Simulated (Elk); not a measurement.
## CdS (Hawleyite) under changes of volume

One of the cells (24.808 Å³/atom); the others are scaled copies at fixed shape and fractional positions:

```
Cd S
1.0
     0.00000    2.91650    2.91650
     2.91650    0.00000    2.91650
     2.91650    2.91650    0.00000
Cd S
1 1
Direct
  0.00000 0.00000 0.00000
  0.75000 0.75000 0.75000
```

```yaml
Program: Elk 11.2.3 (patched build)
Functional: LDA
Potentials_or_basis: APW+lo converged
rgkmax: 10
k_mesh: 8 × 8 × 8
Occupations: fermi-dirac, width 0.05 eV
Spin: no spin polarisation
```

```csv
volume (Å³/atom),energy over the lowest point (meV/atom),gap on the mesh (eV)
23.319,2.72,0.99
23.815,0.00,0.95
24.312,1.74,0.91
24.808,7.41,0.86
25.304,16.57,0.82
25.800,?,?
26.296,43.98,0.74
```

Problem. What does the run at 25.800 Å³/atom give?

Solution. Energy over the lowest point 28.89 meV/atom; gap on the mesh 0.78 eV.

Worked out: A Birch-Murnaghan fit of order 3 (a polynomial in V^(-2/3)) to the other rows has its minimum at 23.86 Å³/atom with B0 = V·E''(V) = 68 GPa and B' = 4.6. It gives 28.88 meV/atom at 25.800 Å³/atom, against the run's 28.89. A straight line through the other rows of the gap, of slope -2.1 eV per unit of ln V (its deformation potential), gives 0.78 eV, against the run's 0.78.

Energies are extrapolated to zero smearing.

Caveats: some core charge leaks from the spheres.

Spin-orbit coupling on Cd is left out.

Run times: 7 timed runs behind this (LDA equation of state; inputs of 2 atoms) needed 2.2 to 3.1 min of wall time each (median 2.8 min), on 4 threads of Intel Xeon at 2.5 GHz (Skylake/Cascade Lake). Launch command: `OMP_NUM_THREADS=4 elk`. The hosts were shared, so the times are rough.
